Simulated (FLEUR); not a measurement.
# AgCl (Chlorargyrite) (Fm-3m) in FLEUR: further runs

One crystal, AgCl (Chlorargyrite), is run at these levels: PBE; tasks: equation of state.

All numbers are computed with FLEUR MaX-R8.1 (later development tree); they aren't measurements. Logs are shortened: lines on timing, memory, paths and dates and some standing lists are left out, and cuts for length are marked.

## (1) Starting point

Symmetry: Fm-3m, No. 225, cubic system. Conventional cell: a = 5.470 Å, b = 5.470 Å, c = 5.470 Å, α = 90.00°, β = 90.00°, γ = 90.00°. Ag (site symmetry m-3m) is surrounded by 6 Cl at 2.73 Å. Cl (site symmetry m-3m) has 6 Ag at 2.73 Å as nearest neighbours.

## (2) Equation of state, PBE, 19.23 Å³/atom (volume scaled by 0.94)

Contents of inp.xml:

```xml
<?xml version="1.0" encoding="UTF-8" standalone="no"?>
<fleurInput fleurInputVersion="0.39">
   <comment>
      AgCl                                                                                                
   </comment>
   <calculationSetup>
      <cutoffs Kmax="4.92" Gmax="15.3" GmaxXC="15.3" numbands="0"/>
      <scfLoop itmax="60" minDistance="0.00001" maxIterBroyd="15" imix="Anderson" alpha="0.05" precondParam="0.0" spinf="2.0" sdNocoIR="T"/>
      <coreElectrons ctail="T" frcor="F" kcrel="0" coretail_lmax="0"/>
      <xcFunctional name="pbe" relativisticCorrections="F"/>
      <magnetism jspins="1"/>
      <soc l_soc="F" theta="0.0" phi="0.0" spav="F"/>
      <expertModes spex="0" secvar="F"/>
      <geometryOptimization l_f="F" forcealpha="1.0" forcemix="BFGS" epsdisp="0.0005" epsforce="0.0002"/>
      <ldaU l_linMix="F" mixParam="0.05" spinf="1.0"/>
   </calculationSetup>
   <cell>
      <bzIntegration valenceElectrons="26.0" mode="hist" fermiSmearingEnergy="0.00183747">
         <kPointListSelection listName="default-1"/>
         <!-- k-points included here -->
         <xi:include xmlns:xi="http://www.w3.org/2001/XInclude" href="kpts.xml"> </xi:include>
      </bzIntegration>
      <!-- symmetry operations included here -->
      <xi:include xmlns:xi="http://www.w3.org/2001/XInclude" href="sym.xml"> </xi:include>
      <bulkLattice scale="0.9795861087">
         <bravaisMatrix>
            <row-1>    0.0000000000000000     5.1684009507809998     5.1684009507809998</row-1>
            <row-2>    5.1684009507809998     0.0000000000000000     5.1684009507809998</row-2>
            <row-3>    5.1684009507809998     5.1684009507809998     0.0000000000000000</row-3>
         </bravaisMatrix>
      </bulkLattice>
   </cell>
   <atomSpecies>
      <species name="Silver (Ag)" element="Ag" atomicNumber="47">
         <mtSphere radius="2.65" gridPoints="879" logIncrement="0.015"/>
         <atomicCutoffs lmax="11" lnonsphr="8"/>
         <electronConfig flipSpins="F">
            <coreConfig>(1s1/2) (2s1/2) (2p1/2) (2p3/2) (3s1/2) (3p1/2) (3p3/2) (3d3/2) (3d5/2)</coreConfig>
            <valenceConfig>(4s1/2) (4p1/2) (4p3/2) (5s1/2) (4d3/2) (4d5/2)</valenceConfig>
            <stateOccupation state="(5s1/2)" spinUp="0.500000" spinDown="0.500000"/>
         </electronConfig>
         <energyParameters s="5" p="5" d="4" f="4"/>
         <lo type="SCLO" l="0" n="4" eDeriv="0"/>
         <lo type="SCLO" l="1" n="4" eDeriv="0"/>
         <lo type="SCLO" l="1" n="4" eDeriv="1"/>
         <lo type="SCLO" l="2" n="4" eDeriv="2"/>
         <lo type="SCLO" l="3" n="4" eDeriv="2"/>
      </species>
      <species name="Chlorine (Cl)" element="Cl" atomicNumber="17">
         <mtSphere radius="1.99" gridPoints="677" logIncrement="0.017"/>
         <atomicCutoffs lmax="8" lnonsphr="6"/>
         <electronConfig flipSpins="F">
            <coreConfig>(1s1/2) (2s1/2) (2p1/2) (2p3/2)</coreConfig>
            <valenceConfig>(3s1/2) (3p1/2) (3p3/2)</valenceConfig>
            <stateOccupation state="(3p1/2)" spinUp="0.833333" spinDown="0.833333"/>
            <stateOccupation state="(3p3/2)" spinUp="1.666667" spinDown="1.666667"/>
         </electronConfig>
         <energyParameters s="3" p="3" d="3" f="4"/>
         <lo type="SCLO" l="0" n="3" eDeriv="2"/>
         <lo type="SCLO" l="1" n="3" eDeriv="2"/>
         <lo type="SCLO" l="2" n="3" eDeriv="2"/>
         <lo type="SCLO" l="3" n="4" eDeriv="2"/>
      </species>
   </atomSpecies>
   <atomGroups>
      <atomGroup species="Silver (Ag)">
         <relPos label="                   1">.0000000000 .0000000000 .0000000000</relPos>
         <force calculate="T" relaxXYZ="TTT"/>
      </atomGroup>
      <atomGroup species="Chlorine (Cl)">
         <relPos label="                   2">1.000/2.000 1.000/2.000 1.000/2.000</relPos>
         <force calculate="T" relaxXYZ="TTT"/>
      </atomGroup>
   </atomGroups>
   <output dos="F" band="F" slice="F">
      <checks vchk="F" cdinf="F"/>
      <bandDOS minEnergy="-.5*Htr" maxEnergy="0.5*Htr" sigma="0.015" storeEVData="T"/>
      <vacuumDOS vacdos="F" integ="F" star="F" nstars="0" locx1="0.0" locy1="0.0" locx2="0.0" locy2="0.0" nstm="0" tworkf="0.0"/>
      <unfoldingBand unfoldBand="F" supercellX="1" supercellY="1" supercellZ="1"/>
      <plotting iplot="0" polar="F">
         <plot TwoD="T" vec1="  1.0  0.0  0.0" vec2="  0.0  1.0  0.0" vec3="  0.0  0.0  1.0" zero="  0.0  0.0  0.0" file="plot"/>
      </plotting>
      <chargeDensitySlicing numkpt="0" minEigenval="0.0" maxEigenval="0.0" nnne="0" pallst="F"/>
      <specialOutput eonly="F"/>
      <moessbauerParams electricFieldGradient="T" isomerShift="T" coreHyperfine="T" valenceHyperfine="T"/>
      <magneticCircularDichroism mcd="F" energyLo="-10.0" energyUp="0.0"/>
   </output>
  <!-- We include the file relax.xml here to enable relaxations (see documentation) -->
  <xi:include xmlns:xi="http://www.w3.org/2001/XInclude" href="relax.xml"> <xi:fallback/> </xi:include>
</fleurInput>
```

Potentials or basis: all-electron, FLAPW.

On the command line:

```bash
$ inpgen -f crystal.txt -profile fastHighL
$ # inp.xml edited to the form shown
$ fleur_MPI
```

Output:

```text
Welcome to FLEUR        (www.flapw.de)
      MaX-Release 8.1          (www.max-centre.eu)

 ========== k-point set info ==========
 Selected k-point list: default-1
 k-point list type: mesh
 8 x 8 x 8
 Number of k points: 29

 ------------Calculation Setup---------------------------
 Number of MPI-tasks      :            1
 Number of PE/node        :            1
 Number of OMP-threads    :            1
 Most efficient MPI parallelization for:
           1          29
 Additional eigenvalue parallelization possible
 Number of basis functions:          614
 Approximate size of matrices (H+S) per k-point:         0.006 GB
 --------------------------------------------------------
 Iteration:     1   Distance:       5.49768130 me/bohr^3
 Iteration:     2   Distance:       4.88864158 me/bohr^3
 Iteration:     3   Distance:       2.70633754 me/bohr^3
 Iteration:     4   Distance:       1.41997036 me/bohr^3
 Iteration:     5   Distance:       1.08339790 me/bohr^3
 Iteration:     6   Distance:       0.21148716 me/bohr^3
 Iteration:     7   Distance:       0.16378757 me/bohr^3
 Iteration:     8   Distance:       0.02283828 me/bohr^3
 Iteration:     9   Distance:       0.00935879 me/bohr^3
 Iteration:    10   Distance:       0.00277218 me/bohr^3
 Iteration:    11   Distance:       0.00040434 me/bohr^3
 Iteration:    12   Distance:       0.00034343 me/bohr^3
 Iteration:    13   Distance:       0.00006533 me/bohr^3
 Iteration:    14   Distance:       0.00004005 me/bohr^3
 Iteration:    15   Distance:       0.00000412 me/bohr^3

 ********************************************************************
 Run finished successfully
 Stop message:
   all done
 ********************************************************************
```

out.xml (last iteration):

```text
<iteration numberForCurrentRun="   15" overallNumber="   15">
         <energyParameters units="Htr">
            <atomicEP atomType="1" spin="1" branch="5s" branchLowest="-3.06" branchHighest="1.25" value="0.2145114573"/>
            <atomicEP atomType="1" spin="1" branch="5p" branchLowest="-1.72" branchHighest="1.85" value="0.3673650316"/>
            <atomicEP atomType="1" spin="1" branch="4d" branchLowest="-12.74" branchHighest="0.25" value="0.1518267843"/>
            <atomicEP atomType="1" spin="1" branch="4f" branchLowest="-9.99" branchHighest="2.15" value="0.6771209409"/>
            <loAtomicEP atomType="1" spin="1" branch="4s" branchLowest="-24.68" branchHighest="-3.06" value="-3.0665795952"/>
            <loAtomicEP atomType="1" spin="1" branch="4p" branchLowest="-20.04" branchHighest="-1.72" value="-1.7315164881"/>
            <loAtomicEP atomType="1" spin="1" branch="4p" branchLowest="-20.04" branchHighest="-1.72" value="-1.7315164881"/>
            <loAtomicEP atomType="1" spin="1" branch="4d" branchLowest="-12.74" branchHighest="0.25" value="0.1452044888"/>
            <loAtomicEP atomType="1" spin="1" branch="4f" branchLowest="-9.99" branchHighest="2.15" value="0.6771222527"/>
            <atomicEP atomType="2" spin="1" branch="3s" branchLowest="-8.81" branchHighest="0.37" value="-0.3536438306"/>
            <atomicEP atomType="2" spin="1" branch="3p" branchLowest="-6.56" branchHighest="1.01" value="0.0240336365"/>
            <atomicEP atomType="2" spin="1" branch="3d" branchLowest="-9.99" branchHighest="1.81" value="0.3244626412"/>
            <atomicEP atomType="2" spin="1" branch="4f" branchLowest="-9.99" branchHighest="4.54" value="0.4959946357"/>
            <loAtomicEP atomType="2" spin="1" branch="3s" branchLowest="-8.81" branchHighest="0.37" value="-0.3536438306"/>
            <loAtomicEP atomType="2" spin="1" branch="3p" branchLowest="-6.56" branchHighest="1.01" value="0.0231186508"/>
            <loAtomicEP atomType="2" spin="1" branch="3d" branchLowest="-9.99" branchHighest="1.81" value="0.3244592417"/>
            <loAtomicEP atomType="2" spin="1" branch="4f" branchLowest="-9.99" branchHighest="4.54" value="0.4959969852"/>
         </energyParameters>
         <eigenvalues>
            <eigenvaluesAt spin="1" ikpt="1" k_x="0.00000000" k_y="0.00000000" k_z="0.00000000">
                      -3.0665867473       -1.7263183681       -1.7263183681       -1.7263183681       -0.3402914614
                       0.1365232285        0.1365232285        0.1365232285        0.1382649611        0.1382649611
                       0.1419992736        0.1419992736        0.1419992736        0.2770936315        0.6338393821
                       0.6338393821        0.6338393821        0.6917397535        0.7450800958        0.7450800958
                       0.7571242839
            </eigenvaluesAt>
            <eigenvaluesAt spin="1" ikpt="2" k_x="0.00000000" k_y="0.00000000" k_z="0.12500000">
                      -3.0665857219       -1.7263457289       -1.7263225561       -1.7263225561       -0.3373797016
                       0.1065897213        0.1089709232        0.1089709232        0.1390733543        0.1390733543
[... 50 lines left out ...]
         </allElectronCharges>
         <moessbauerParams unitsHFF="kG" unitsIS="e/bohr^3" unitsEFG="Htr/bohr^2">
            <coreIsomerShift atomType="1" isTotal="147446.03980">
               <shell n="1" l="0" isomerShift="129459.01057"/>
               <shell n="2" l="0" isomerShift="14817.21247"/>
               <shell n="2" l="1" isomerShift="309.84522"/>
               <shell n="3" l="0" isomerShift="2797.27982"/>
               <shell n="3" l="1" isomerShift="62.69171"/>
               <shell n="3" l="2" isomerShift="0.00001"/>
            </coreIsomerShift>
            <coreIsomerShift atomType="2" isTotal="3574.07803">
               <shell n="1" l="0" isomerShift="3313.23413"/>
               <shell n="2" l="0" isomerShift="260.31958"/>
               <shell n="2" l="1" isomerShift="0.52432"/>
            </coreIsomerShift>
            <isomerShift atomType="1" nucleusRadius="0.0001124" averageDensity="147983.49490"/>
            <isomerShift atomType="2" nucleusRadius="0.0000776" averageDensity="3600.44347"/>
            <electricFieldGradient atomType="1" VXX="0.00000" VYY="0.00000" VZZ="0.00000" asymParam="0.00000">
            </electricFieldGradient>
            <electricFieldGradient atomType="2" VXX="0.00000" VYY="0.00000" VZZ="0.00000" asymParam="0.00000">
            </electricFieldGradient>
         </moessbauerParams>
         <totalEnergy                                    value="    -5778.8356295337" units="Htr">
            <sumOfEigenvalues                            value="    -3438.4989200477">
               <coreElectrons value="-3423.4907605899"/>
               <valenceElectrons value="-15.0081594578"/>
            </sumOfEigenvalues>
            <densityCoulombPotentialIntegral value="-9235.1064260593"/>
            <densityEffectivePotentialIntegral value="-9466.6784730023"/>
            <chargeDenXCDenIntegral value="-177.7622287920"/>
            <FockExchangeEnergyValence value="0.0000000000"/>
            <FockExchangeEnergyCore value="0.0000000000"/>
            <atomTypeDependentContributions atomType="1">
               <electronNucleiInteractionDifferentMTs value="6440.8469045551"/>
               <MadelungTerm value="-16.4323867208"/>
            </atomTypeDependentContributions>
            <atomTypeDependentContributions atomType="2">
               <electronNucleiInteractionDifferentMTs value="544.3016310628"/>
               <MadelungTerm value="-10.1188183280"/>
            </atomTypeDependentContributions>
            <tkbTimesEntropy value="0.0000000000"/>
            <freeEnergy value="-5778.8356295337"/>
            <extrapolationTo0K value="-5778.8356295337"/>
         </totalEnergy>
         <densityConvergence units="me/bohr^3">
            <chargeDensity spin="1" distance="0.0000041207"/>
         </densityConvergence>
      </iteration>
```

It took 84 s on 1 thread of Intel Xeon Platinum 8488C (Sapphire Rapids), shared host; peak memory 0.07 GiB.

What came out:

```yaml
Free_energy: -157250.1284 eV
Band_gap_on_the_k_mesh: 0.91 eV, indirect (least direct gap 3.56 eV)
Valence_electrons_inside_the_program's_atomic_spheres: Ag 17.98; Cl 5.03 (radii Ag 2.65, Cl 1.99 bohr)
```

## (3) Equation of state, PBE, 19.64 Å³/atom (volume scaled by 0.96)

inp.xml: that of step 2 with these lines changed.

```diff
@@ -24,3 +24,3 @@
       <xi:include xmlns:xi="http://www.w3.org/2001/XInclude" href="sym.xml"> </xi:include>
-      <bulkLattice scale="0.9795861087">
+      <bulkLattice scale="0.9864848297">
          <bravaisMatrix>
```

Potentials or basis: all-electron, FLAPW.

On the command line:

```bash
$ inpgen -f crystal.txt -profile fastHighL
$ # inp.xml edited to the form shown
$ fleur_MPI
```

It took 92 s on 1 thread of Intel Xeon Platinum 8488C (Sapphire Rapids), shared host; peak memory 0.08 GiB.

The run converged. Its results:

```
Free energy                                           : -157250.1669 eV
Band gap on the k mesh                                : 0.91 eV, indirect (least direct gap 3.48 eV)
Valence electrons inside the program's atomic spheres : Ag 17.95; Cl 5.03 (radii Ag 2.65, Cl 1.99 bohr)
```

## (4) Equation of state, PBE, 20.05 Å³/atom (volume scaled by 0.98)

inp.xml: that of step 3 with these lines changed.

```diff
@@ -24,3 +24,3 @@
       <xi:include xmlns:xi="http://www.w3.org/2001/XInclude" href="sym.xml"> </xi:include>
-      <bulkLattice scale="0.9864848297">
+      <bulkLattice scale="0.9932883884">
          <bravaisMatrix>
```

On the command line:

```bash
$ inpgen -f crystal.txt -profile fastHighL
$ # inp.xml edited to the form shown
$ fleur_MPI
```

Wall time 76 s (1 thread of Intel Xeon Platinum 8488C (Sapphire Rapids), shared host); peak memory 0.08 GiB.

It converged, with:

```yaml
Free_energy: -157250.1975 eV
Band_gap_on_the_k_mesh: 0.91 eV, indirect (least direct gap 3.40 eV)
Valence_electrons_inside_the_program's_atomic_spheres: Ag 17.93; Cl 5.02 (radii Ag 2.65, Cl 1.99 bohr)
```

## (5) Equation of state, PBE, 20.46 Å³/atom

inp.xml: that of step 4 with these lines changed.

```diff
@@ -24,3 +24,3 @@
       <xi:include xmlns:xi="http://www.w3.org/2001/XInclude" href="sym.xml"> </xi:include>
-      <bulkLattice scale="0.9932883884">
+      <bulkLattice scale="1.0000000000">
          <bravaisMatrix>
```

On the command line:

```bash
$ inpgen -f crystal.txt -profile fastHighL
$ # inp.xml edited to the form shown
$ fleur_MPI
```

Wall time 90 s (1 thread of Intel Xeon Platinum 8488C (Sapphire Rapids), shared host); peak memory 0.08 GiB.

It converged, with:

```
Free energy                                           : -157250.2210 eV
Band gap on the k mesh                                : 0.91 eV, indirect (least direct gap 3.33 eV)
Valence electrons inside the program's atomic spheres : Ag 17.91; Cl 5.01 (radii Ag 2.65, Cl 1.99 bohr)
```

## (6) Equation of state, PBE, 20.87 Å³/atom (volume scaled by 1.02)

inp.xml: that of step 5 with these lines changed.

```diff
@@ -24,3 +24,3 @@
       <xi:include xmlns:xi="http://www.w3.org/2001/XInclude" href="sym.xml"> </xi:include>
-      <bulkLattice scale="1.0000000000">
+      <bulkLattice scale="1.0066227096">
          <bravaisMatrix>
```

Potentials or basis: all-electron, FLAPW.

On the command line:

```bash
$ inpgen -f crystal.txt -profile fastHighL
$ # inp.xml edited to the form shown
$ fleur_MPI
```

Run time: 80 s. Hardware: 1 thread of Intel Xeon Platinum 8488C (Sapphire Rapids), shared host; peak memory 0.08 GiB.

It converged, with:

| Item | Value |
| --- | --- |
| Free energy | -157250.2382 eV |
| Band gap on the k mesh | 0.91 eV, indirect (least direct gap 3.26 eV) |
| Valence electrons inside the program's atomic spheres | Ag 17.89; Cl 5.01 (radii Ag 2.65, Cl 1.99 bohr) |

## (7) Equation of state, PBE, 21.28 Å³/atom (volume scaled by 1.04)

inp.xml: that of step 6 with these lines changed.

```diff
@@ -24,3 +24,3 @@
       <xi:include xmlns:xi="http://www.w3.org/2001/XInclude" href="sym.xml"> </xi:include>
-      <bulkLattice scale="1.0066227096">
+      <bulkLattice scale="1.0131594038">
          <bravaisMatrix>
```

On the command line:

```bash
$ inpgen -f crystal.txt -profile fastHighL
$ # inp.xml edited to the form shown
$ fleur_MPI
```

It took 86 s on 1 thread of Intel Xeon Platinum 8488C (Sapphire Rapids), shared host; peak memory 0.08 GiB.

The run converged. Its results:

```yaml
Free_energy: -157250.2497 eV
Band_gap_on_the_k_mesh: 0.91 eV, indirect (least direct gap 3.19 eV)
Valence_electrons_inside_the_program's_atomic_spheres: Ag 17.87; Cl 5.00 (radii Ag 2.65, Cl 1.99 bohr)
```

## (8) Equation of state, PBE, 21.69 Å³/atom (volume scaled by 1.06)

inp.xml: that of step 7 with these lines changed.

```diff
@@ -24,3 +24,3 @@
       <xi:include xmlns:xi="http://www.w3.org/2001/XInclude" href="sym.xml"> </xi:include>
-      <bulkLattice scale="1.0131594038">
+      <bulkLattice scale="1.0196128224">
          <bravaisMatrix>
```

On the command line:

```bash
$ inpgen -f crystal.txt -profile fastHighL
$ # inp.xml edited to the form shown
$ fleur_MPI
```

Wall time 98 s (1 thread of Intel Xeon Platinum 8488C (Sapphire Rapids), shared host); peak memory 0.08 GiB.

The run converged. Its results:

* Free energy: -157250.2562 eV
* Band gap on the k mesh: 0.92 eV, indirect (least direct gap 3.13 eV)
* Valence electrons inside the program's atomic spheres: Ag 17.86; Cl 5.00 (radii Ag 2.65, Cl 1.99 bohr)

## (9) Equation of state, PBE

Potentials or basis: all-electron, FLAPW.

This step only gathers the single runs of the series.

Results:

```
Equilibrium volume : 22.10 Å³/atom (rough: see the caveat)
Bulk modulus       : 42 GPa (rough)
```

Energy against volume, from the lowest point:
| volume (Å³/atom) | energy (meV/atom) |
| --- | --- |
| 19.231 | 63.93 |
| 19.640 | 44.65 |
| 20.049 | 29.35 |
| 20.458 | 17.62 |
| 20.868 | 9.04 |
| 21.277 | 3.27 |
| 21.686 | 0.00 |

Caveat: the minimum lies near or beyond the end of the volumes run.
